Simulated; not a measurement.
This script for a comparison of functionals at one structure of Co₃W, space group Pm-3m with the program's Python interface holds a mistake.

The script, `co3w.py`:
```python
import dft as az
from pymatgen.core import Lattice, Structure
from pymatgen.io.ase import AseAtomsAdaptor

pmg_structure = Structure(
    Lattice([(2.1401238, 0.0, 0.0), (0.0, 2.1401238, 0.0), (0.0, 0.0, 2.1401238)]),
    ["Co", "Co", "Co", "W"],
    [
        (0.5, 0.5, 0.0),
        (0.5, 0.0, 0.5),
        (0.0, 0.5, 0.5),
        (0.0, 0.0, 0.0),
    ],
)
xtal = az.Crystal.from_ase(AseAtomsAdaptor.get_atoms(pmg_structure)).moments(Co=3.2)

setup = (
    xtal.calculation()
    .pseudopotentials("paw")
    .basis(31 * az.Ry)
    .kpoints(11, 11, 11, center="gamma")
    .occupations(az.OccupationsMethod.FERMI_DIRAC, width=0.15)
    .spin("collinear")
    .scf(max_iterations=75)
    .forces()
    .stress()
)

rows = []
for value in ["blyp", "lda", "pbesol"]:
    summary = setup.functional(value).run().report
    rows.append((value, summary["free_energy_ev"] / len(summary["lattice"]["sites"]), summary["n_iterations"], sum(summary["stress_gpa"][i][i] for i in range(3)) / 3, max(abs(f) for row in summary["forces_ev_ang"] for f in row), summary["magnetization_mub"], summary["n_kpoints"]))

print("  functional   F/atom (eV)    iterations       P (GPa)  max component (eV/A)  moment (muB)      k-points")
for row in rows:
    print(f"{str(row[0]):>12s}  {row[1]:12.5f}  {row[2]:12d}  {row[3]:12.3f}  {row[4]:20.4f}  {row[5]:12.3f}  {row[6]:12d}")
```

```console
$ python co3w.py
DeckWarning: where an SCF of this run starts from atoms to list the orders of its open shells, Co (sites 0, 1, 2, from 0) starts with 3.00 μB on its 3d shell, in the place of the 3.20 μB that the [...]
RunWarning: the starting moments were not kept: the SCF closed with an absolute magnetisation of 4.7e-7 μB, where they sum to 9.6 μB in size (3 sites). That is at most 0.1 of that sum. Measured as [...]
  functional   F/atom (eV)    iterations       P (GPa)  max component (eV/A)  moment (muB)      k-points
        blyp   -6368.15474            11     11042.993                0.0000        -0.000            56
         lda   -6250.28411            11     10698.580                0.0000        -0.000            56
      pbesol   -6302.89288            11     10869.159                0.0000        -0.000            56
```
(Warnings from the package without file and line, shortened, repeats left out.)

No error stopped it. What is wrong with the input all the same?

The fault: the cell is far too small. Mended:

```diff
--- before
+++ after
@@ -5,3 +5,3 @@
 pmg_structure = Structure(
-    Lattice([(2.1401238, 0.0, 0.0), (0.0, 2.1401238, 0.0), (0.0, 0.0, 2.1401238)]),
+    Lattice([(3.56687301, 0.0, 0.0), (0.0, 3.56687301, 0.0), (0.0, 0.0, 3.56687301)]),
     ["Co", "Co", "Co", "W"],
@@ -20,3 +20,3 @@
     .basis(31 * az.Ry)
-    .kpoints(11, 11, 11, center="gamma")
+    .kpoints(7, 7, 7, center="gamma")
     .occupations(az.OccupationsMethod.FERMI_DIRAC, width=0.15)
```

After the fix:

`python co3w.py` gives:
```text
DeckWarning: where an SCF of this run starts from atoms to list the orders of its open shells, Co (sites 0, 1, 2, from 0) starts with 3.00 μB on its 3d shell, in the place of the 3.20 μB that the [...]
RunWarning: the starting moments were not kept: the SCF closed with an absolute magnetisation of 5.1e-5 μB, where they sum to 9.6 μB in size (3 sites). That is at most 0.1 of that sum. Measured as [...]
  functional   F/atom (eV)    iterations       P (GPa)  max component (eV/A)  moment (muB)      k-points
        blyp   -6452.95676            13        18.136                0.0000        -0.000            20
         lda   -6329.70542            14       -11.475                0.0000        -0.000            20
      pbesol   -6384.01085            12        -3.759                0.0000        -0.000            20
```
(Warnings from the package without file and line, shortened, repeats left out.)

The SCF didn't keep the moments it started from (some shrank, vanished or turned); what is printed is the state reached. BLYP can be off by several per cent in the lattices of metals, and by several GPa in the pressure at a fixed cell. For a metal this k-point mesh is coarse: on a finer one energies can move by several to tens of meV an atom and pressures by half a GPa or more, differences at one mesh by less. The overall sign of a collinear moment is arbitrary, and semilocal functionals can give small moments to compounds that are paramagnetic. The smearing is wide enough that free energy and stress hold a thermal part of the electrons. Forces vanish by symmetry here and test nothing. Pressure is positive in compression. Spin-orbit coupling, which matters for elements this heavy, is left out. This cell is a computed structure, which may not be the phase found in nature. Total energies of different functionals can't be compared; pressures, moments and gaps at this one structure can. Wall time of the script: 35 s on 1 thread of Arm Neoverse V2, on a shared host, peak memory 0.55 GiB.
